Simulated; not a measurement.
The system is BaScO2F.

```
Ba Sc F O
1.0
     4.20695    0.00000    0.00000
     0.00000    4.20695    0.00000
     0.00000    0.00000    4.21141
Ba Sc F O
1 1 1 2
Direct
  0.50000 0.50000 0.50000
  0.00000 0.00000 0.00000
  0.00000 0.00000 0.50000
  0.00000 0.50000 0.00000
  0.50000 0.00000 0.00000
```

The cell comes from a database or a generator and needn't be the stable form of this composition.

* Program: an electronic-structure code
* Task: single point
* Functional: PBE
* Potentials or basis: built-in PAW
* Cutoff: 420 eV (not typed: the program's choice for these potentials)
* k mesh: 6 × 6 × 6
* Occupations: fermi-dirac, width 0.05 eV
* Spin: no spin polarisation

On this cell: pressure -1.2 GPa; largest force under 0.003 eV/Å; band gap on the k mesh 3.06 eV, indirect (least direct gap 3.43 eV).

The same run follows on a disturbed copy (atoms moved at random, drawn with an rms of 0.05 Å):

```xyz
5
Lattice="4.2069 0.0000 0.0000 0.0000 4.2069 0.0000 0.0000 0.0000 4.2114" Properties=species:S:1:pos:R:3 pbc="T T T"
Ba    2.0512    2.1160    2.1277
Sc    0.0912    0.0341    0.0047
F     0.0005   -0.0648    2.1286
O    -0.0034    2.0964   -0.0118
O     2.1385    0.0180    0.0135
```

What does the disturbed cell give?

The energy moves by +10.2 meV/atom; pressure -1.0 GPa; largest force 0.624 eV/Å; band gap on the k mesh 3.10 eV, indirect (least direct gap 3.48 eV).

Forces on the atoms (eV/Å):
```
Ba   0.428  0.026  0.004
Sc  -0.578 -0.174  0.158
F    0.112  0.142 -0.215
O    0.244  0.044  0.033
O   -0.207 -0.039  0.020
```

Stress tensor (GPa, compression positive):
```
-0.94 -0.01 -0.05
-0.01 -0.87 -0.01
-0.05 -0.01 -1.07
```

Caveats: spin-orbit coupling is left out, which moves the levels of the heavy elements.

A k mesh can miss the band edges.

Of two timed runs behind this (PBE single point; inputs of 5 atoms), the shorter took 1 s of wall time and the longer 3.6 s, on 2 threads of AMD EPYC 9B45 (Zen 5). Launch command: `dft run input.yaml --threads 2 --pin off --max-ram 5120MiB --backend cpu --events-out ev --progress --plain --runs-dir out`. The hosts were shared, so the times are rough. The program was a development build.
